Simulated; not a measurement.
# PtSe2: relaxing cell and atoms

Wanted: the geometry at rest of PtSe2 (a database structure at a slightly changed volume), relaxing cell and atoms, and its electronic structure there.

Method: DFT, r2SCAN, no spin polarisation, plane waves, PAW.

## (1) Geometry

The structure is trigonal, space group P-3m1 (No. 164). The conventional cell has a = 3.752 Å, b = 3.752 Å, c = 5.101 Å, α = 90.00°, β = 90.00°, γ = 120.00°. Pt (site symmetry -3m) has 6 Se at 2.51 Å as nearest neighbours. Se (site symmetry 3m) is surrounded by 3 Pt at 2.51 Å.

Symmetry-reduced, conventional setting; the input below types the cell that was run:

```cif
data_structure
_symmetry_space_group_name_H-M 'P-3m1'
_symmetry_Int_Tables_number 164
_cell_length_a 3.7523
_cell_length_b 3.7523
_cell_length_c 5.1009
_cell_angle_alpha 90.000
_cell_angle_beta 90.000
_cell_angle_gamma 120.000
_cell_volume 62.20
loop_
_atom_site_label
_atom_site_type_symbol
_atom_site_symmetry_multiplicity
_atom_site_Wyckoff_symbol
_atom_site_fract_x
_atom_site_fract_y
_atom_site_fract_z
_atom_site_occupancy
Pt1 Pt 1 a 0.00000 0.00000 0.00000 1
Se1 Se 2 d 0.66667 0.33333 0.25000 1
```

It starts from an earlier solution of the starting cell (checkpoint.read).

## (2) Relaxing

input.yaml reads:

```yaml
crystal:
  lattice:
    - [1.876135, 3.24956, 0.0]
    - [-1.876135, 3.24956, 0.0]
    - [0.0, 0.0, 5.100915]
  atoms:
    - { symbol: Pt, position: [0.0, 0.0, 0.0] }
    - { symbol: Se, position: [0.3333, 0.3334, 0.25] }
    - { symbol: Se, position: [0.6667, 0.6666, 0.75] }
  symmetry: { tolerance: 0.0003 }
kpoints:
  mp_grid: { grid: [8, 8, 5], shift: [0, 0, 0] }
magnetization:
  spin_polarized: false
scf:
  occupations: { method: methfessel_paxton, width: 0.2129 }
  lower_state_search: "off"
hamiltonian:
  pseudopotentials: { kind: paw }
  xc: r2scan
basis:
  ecutwfc: 500
  fft_grid_basis: typed
relax:
  max_steps: 80
  cell: { p_target: 0.0 }
  f_tol: 0.03
output:
  forces: true
  stress: true
  eigenvalues: true
  bader: true
  populations: true
  elf: true
  write_potential: true
  volumetric_format: npy
  dos:
    e_range: [-12, 8]
    de: 0.05
    projected: { site_lists: { Pt: [Pt], Se: [Se] } }
  write_density: true
checkpoint:
  read: saved_state
```

Launch:

```
$ dft run input.yaml --threads 2 --pin off --max-ram 3584MiB --backend cpu --events-out ev --progress --plain --runs-dir out
```

Q: Predict the outcome of this session. Wanted: moves; energy gained; largest move; cell; volume; pressure at the end; gap; least direct gap; Bader charges.

The runs gave:

```
                                      quantity                                                                      value
                                         moves                                                                          6
                                 energy gained                                                              14.6 meV/atom
                                  largest move                                                                0.15 Å (Se)
          space group (0.01 Å), before / after                                                              P-3m1 / P-3m1
                                          cell  a = 3.717 Å, b = 3.717 Å, c = 5.838 Å, α = 90.00°, β = 90.00°, γ = 60.00°
                                        volume                                                    23.28 Å³/atom (+12.3 %)
                           pressure at the end                                                                   0.00 GPa
formation energy (elements from separate runs)                                                              -0.46 eV/atom
                                    gap (mesh)                                                          0.69 eV, indirect
                              least direct gap                                                                    1.05 eV
                                 Bader charges                                                       Pt +0.19, Se -0.09 e
```

What this shows: The volume grew by 12.3 %, and the largest move of an atom is 0.15 Å apart from the change of the cell; the energy fell by 14.6 meV per atom. The shape changed more than that tells: the edges moved by -1, -1, +14 %. The run held to 12 symmetry operations, so a lower structure without them is not ruled out. By a distance rule the end structure falls into sheets, and the functional has no dispersion term: where only weak forces hold such sheets, the spacing at the end is too wide to trust. It is gapped: 0.69 eV, with the least direct gap at 1.05 eV; within 0.7 eV of the edges the states project mainly on Se p (85 %) and Pt d (13 %) below and Se p (59 %) and Pt d (34 %) above. Spin-orbit coupling is left out, and with elements this heavy it can move the gap by tenths of an eV. By Bader's partition Pt gives up most (+0.19 e) and Se takes most (-0.09 e). Against the elements' reference phases (Pt fcc, Se trigonal (grey) selenium; separate runs with the same functional) the formation energy is -0.46 eV per atom, which says nothing yet of rival compounds.

A measured lattice constant a of PtSe2 is 3.727 Å (quoted in “Precise Layer-Dependent Electronic Structure of MBE-Grown PtSe2”, 2021, arxiv:2105.03334); the calculated 3.717 Å misses it by -0.3 %. The calculation has no thermal expansion or zero-point motion, which count for tenths of a per cent.

Keep in mind: a band edge lies within two smearing widths of the Fermi level; wide smearing.

**Sources of the measured values.**

Angle-resolved photoemission on a single crystal, cleaved in situ and held at 20 K, shows a type-II Dirac point on the Γ–A line. It lies 1.48 eV below the Fermi level at kz = 0.37 c*, where c* = 2π/c, and the cone is strongly tilted along the out-of-plane direction [1].

X-ray photoelectron spectroscopy places the main Pt 4f component, assigned to PtSe₂, at about 72.3 eV in films made by selenising platinum layers 0.5 nm [4] and 5 nm [2] thick. Both spectra also contain smaller contributions from oxides and unreacted metal [2, 4]. A film grown by metal-organic chemical vapour deposition gives 73.3 eV, with C 1s as the charge reference [5]. The two positions differ by 1.0 eV, so the absolute binding energy is less certain than either figure suggests.

Raman spectroscopy at room temperature gives the in-plane Eg mode at about 175 cm⁻¹ and the out-of-plane A1g mode at 205 cm⁻¹ in a bulk crystal [1]. Selenised films give about 176 and 210 cm⁻¹, the Eg mode rising slightly as the film becomes thinner [2]. Rounded positions near 200 and 300 cm⁻¹, given for Eg and A1g in bulk and atomically thin samples [3], conflict with these measurements and should not be used for comparison. Anharmonicity and thermal expansion should put the room-temperature frequencies slightly below those of a static harmonic calculation.

A weaker feature near 230 cm⁻¹ in selenised films is attributed to a longitudinal optical mode by analogy with related layered compounds [2]. In the film from 0.5 nm of platinum it resolves into peaks near 230 and 237 cm⁻¹, assigned jointly to the A2u and Eu longitudinal modes [4].

Low-frequency Raman and coherent phonon spectroscopy follow the layer-breathing modes of films grown by molecular beam epitaxy on ZnO(0001). Through a linear chain model, these yield C33 = 31.8 ± 0.95 GPa and, extrapolated to the bulk, a cross-plane longitudinal sound velocity of 1873 ± 42 m/s [6].

Sources

[1] "Experimental evidence of type-II Dirac fermions in PtSe2" (2017, arXiv:1703.04242)
[2] "High-performance hybrid electronic devices from layered PtSe2 films grown at low temperature" (2016, arXiv:1606.08673)
[3] "Atomically thin noble metal dichalcogenide: a broadband mid-infrared semiconductor" (2018, doi:10.1038/s41467-018-03935-0)
[4] "Raman Characterization of Platinum Diselenide Thin Films" (2015, arXiv:1512.09317)
[5] "Metal-Organic Chemical Vapor Deposition of PtSe2" (2023, arXiv:2301.13709)
[6] "Phonon dynamics and thermal conductivity of PtSe2 thin films: Impact of crystallinity and film thickness on heat dissipation" (2021, arXiv:2111.13395)

“Precise Layer-Dependent Electronic Structure of MBE-Grown PtSe2”, 2021, arxiv:2105.03334 quotes, for a bulk crystal of PtSe2: lattice constant a 3.727 Å.

The run behind this (3 atoms in its input) needed 69 s of wall time on 2 threads of Arm Neoverse V1. The host was shared with other jobs. The program was a development build.
